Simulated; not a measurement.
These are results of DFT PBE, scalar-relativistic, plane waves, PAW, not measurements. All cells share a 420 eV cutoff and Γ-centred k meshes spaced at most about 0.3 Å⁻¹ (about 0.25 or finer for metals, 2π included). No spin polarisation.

These are static total energies at zero pressure.

Question: Which of these relaxed structures of Mo3Os is the lowest in energy?
A.

Space group P4/mmm (No. 123). a = 2.734 Å, b = 2.734 Å, c = 8.394 Å, α = 90.00°, β = 90.00°, γ = 90.00°
```
atom  site  symmetry       x       y       z
  Mo    1b     4/mmm  0.0000  0.0000  0.5000
  Mo    2h       4mm  0.5000  0.5000  0.2295
  Os    1a     4/mmm  0.0000  0.0000  0.0000
```

B.

Space group Fm-3m (No. 225). a = 6.277 Å, b = 6.277 Å, c = 6.277 Å, α = 90.00°, β = 90.00°, γ = 90.00°
| atom | site | symmetry | x | y | z |
| --- | --- | --- | --- | --- | --- |
| Mo | 8c | -43m | 0.2500 | 0.7500 | 0.7500 |
| Mo | 4b | m-3m | 0.5000 | 0.0000 | 0.0000 |
| Os | 4a | m-3m | 0.0000 | 0.0000 | 0.0000 |

C.

Space group Pm-3n (No. 223). a = 4.990 Å, b = 4.990 Å, c = 4.990 Å, α = 90.00°, β = 90.00°, γ = 90.00°
```
atom  site  symmetry       x       y       z
  Mo    6c     -4m.2  0.2500  0.0000  0.5000
  Os    2a      m-3. 0.0000  0.0000  0.0000
```

Answer: C. The next of these, B, lies 141 meV/atom higher. Forms: C A15 type, Pm-3n; B BiF3 (D0_3) type, Fm-3m; A P4/mmm. Counting all near atoms (those within 1.25 times the shortest distance at each site; a plus sign parts nearer from farther groups): C has Mo 2+12, Os 12; B has Mo 8+6, Os 8+6; A has Mo 12, Os 12. Origin: A and B, invented; C, reached from a cell as deposited in COD, among other starts.

For metals, differences of a few meV/atom aren't resolved. These runs have no spin–orbit coupling, which can matter for Os. Cells relaxed within their symmetry can be saddle points. Some candidate types were left out of the draw beforehand, so a known form may be missing.
